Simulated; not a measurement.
Computed with DFT PBE, scalar-relativistic, plane waves, PAW. Settings: cutoff 420 eV, Γ-centred meshes spaced at most about 0.3 Å⁻¹, and about 0.25 Å⁻¹ or finer for metals (2π included), Gaussian smearing. No spin polarisation in the final relaxations.

These are static total energies at zero pressure.

Two relaxed structures of AlAs:

A.

```
CELL_PARAMETERS angstrom
2.84595 0.00000 0.00000
-1.42297 2.46466 0.00000
0.00000 0.00000 5.32865
ATOMIC_POSITIONS crystal
Al 0.00000 0.00000 0.00000
As 0.00000 0.00000 0.50000
```

B.

```
CELL_PARAMETERS angstrom
3.79097 0.00000 0.00000
-1.89549 3.28308 0.00000
0.00000 0.00000 5.96496
ATOMIC_POSITIONS crystal
Al 0.00000 0.00000 0.50000
Al 0.00000 0.00000 0.00000
As 0.66667 0.33333 0.75000
As 0.33333 0.66667 0.25000
```

Question: Which would you expect to be lower, and how large is the difference?

Answer: B is lower, by 0.31 eV/atom. A has space group P6/mmm (No. 191), 18.7 Å³/atom and no gap on its mesh; B has the nickel arsenide type, space group P6_3/mmc (No. 194), 18.6 Å³/atom and no gap. Counting As atoms around Al (those within 1.25 times the shortest such distance or 1.15 times the sum of covalent radii), A has Al 2 and B has Al 6. In A, Al has 2 As at 2.66 Å and 6 Al at 2.85 Å; As is surrounded by 2 Al at 2.66 Å and 6 As at 2.85 Å. In B, around Al lie 6 As at 2.65 Å and 2 Al at 2.98 Å; As has 6 Al at 2.65 Å. Origin: A was invented; B is a Materials Project cell, relaxed. A third cell relaxed alike, in F-43m (a cell as deposited in COD), lies 245 meV/atom below the lower of the two.

Cells relaxed within their symmetry can be saddle points.

Time and hardware: 3 of the runs behind this (PBE cell relaxation; inputs of 2 to 4 atoms) took 8.2 to 80 s of wall time each, on one thread of Arm Neoverse V1. Launch command: `dft run input.yaml --threads 1 --pin off --max-ram 2560MiB --backend cpu --events-out ev --progress --plain --runs-dir out`. The hosts were shared, so the times are rough. The program was a development build.
